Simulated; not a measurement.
Set up this calculation, as the native input.

```
Task                : relaxation of cell and atoms
Functional          : PBEsol
Potentials or basis : all-electron LAPW, scalar-relativistic
Basis error allowed : 0.002 eV/atom
k mesh              : 8 × 8 × 5
Occupations         : fermi-dirac, width 0.05 eV
Spin                : no spin polarisation
Target pressure     : 20 GPa
```

Te2Pd (Merenskyite):

```xyz
3
Lattice="4.0365 0.0000 0.0000 -2.0183 3.4957 0.0000 0.0000 0.0000 5.1262" Properties=species:S:1:pos:R:3 pbc="T T T"
Te    2.0183    1.1652    3.8446
Te    0.0000    2.3305    1.2815
Pd    0.0000    0.0000    0.0000
```

One way to write it, as run:

input.yaml

```yaml
crystal:
  lattice:
    - [4.0365, 0.0, 0.0]
    - [-2.01825, 3.4957115424, 0.0]
    - [0.0, 0.0, 5.1262]
  atoms:
    - { symbol: Te, position: [0.6666666667, 0.3333333333, 0.75] }
    - { symbol: Te, position: [0.3333333333, 0.6666666667, 0.25] }
    - { symbol: Pd, position: [0.0, 0.0, 0.0] }
kpoints:
  mp_grid: { grid: [8, 8, 5] }
scf:
  occupations: { method: fermi_dirac, width: 0.05 }
hamiltonian:
  xc: pbesol
  pseudopotentials: { kind: all_electron, lapw: { basis_error: 0.002 } }
output:
  forces: true
  stress: true
relax:
  f_tol: 0.02
  max_steps: 60
  cell: { p_target: 20 }
```

Potentials or basis: all-electron LAPW, scalar-relativistic.

The run is started by

```sh
$ dft run input.yaml --threads 2 --pin off --max-ram 8192MiB --backend cpu --events-out ev --progress --plain --runs-dir out
```

It gave:

| Item | Value |
| --- | --- |
| Relaxed volume | 20.18 Å³/atom |
| Relaxed cell | a = 3.859 Å, b = 3.859 Å, c = 4.695 Å, α = 90.00°, β = 90.00°, γ = 120.00° |
| Space group after relaxing (to 0.05 Å) | P-3m1 (No. 164) |
| Energy change on relaxing (the enthalpy is what falls) | +171.5 meV/atom |
| Ionic steps | 6 |
| Pressure after relaxing | 20.0 GPa |
| Largest force after relaxing | 0.005 eV/Å |

Caveat: the volume moved by over 15 %.

Wall time 120 s on 2 threads of Intel(R) Xeon(R) Processor @ 2.50GHz (Skylake/Cascade Lake), on a shared host, peak memory 0.54 GiB.
